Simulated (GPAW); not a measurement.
CuPt in GPAW: the effect of functional

The system is CuPt.

```
Pt Cu
1.0
     1.36230    0.78652    4.24445
    -1.36230    0.78652    4.24445
     0.00000   -1.57305    4.24445
Pt Cu
1 1
Direct
  0.50000 0.50000 0.50000
  0.00000 0.00000 0.00000
```

The cell comes from a database or a generator and needn't be the stable form of this composition.

Alike in all runs:

* Program: GPAW 26.7.0
* Task: band structure
* Cutoff: 600 eV
* Basis: pw
* k mesh: 6 × 6 × 6
* Occupations: fermi-dirac, width 0.05 eV
* Spin: no spin polarisation

One run gave: pressure -0.8 GPa. Which functional did it use?
A. SCAN
B. TPSS
C. LDA
D. r2SCAN
E. PBEsol

B.

| functional | potentials or basis | pressure (GPa) |
| --- | --- | --- |
| LDA | the program's PAW data sets (release 1.2.1) made for this functional | -9.9 |
| SCAN | GPAW PAW data sets (gpaw-data 1.2.1) | -5.6 |
| PBEsol | PAW data sets generated in the run's folder for this functional | -3.5 |
| r2SCAN | GPAW PAW data sets (gpaw-data 1.2.1) | 0.9 |
| TPSS | GPAW PAW data sets (gpaw-data 1.2.1) | -0.8 |

Caveats: all runs use coarse meshes; the PAW data sets were made with another functional, which shifts forces and pressure a little (some runs).

Not every run made on this cell is shown here.

Wall-clock times with 2 atoms in the input: LDA band structure, 77 s; PBEsol band structure, 82 s; SCAN band structure, 4.5 min; r2SCAN band structure, 4.5 min; TPSS band structure, 4.8 min. They ran on one thread of Arm Neoverse V2. The times give a sense of scale, and aren't a controlled comparison. The hosts were shared with other jobs, which can slow a run.
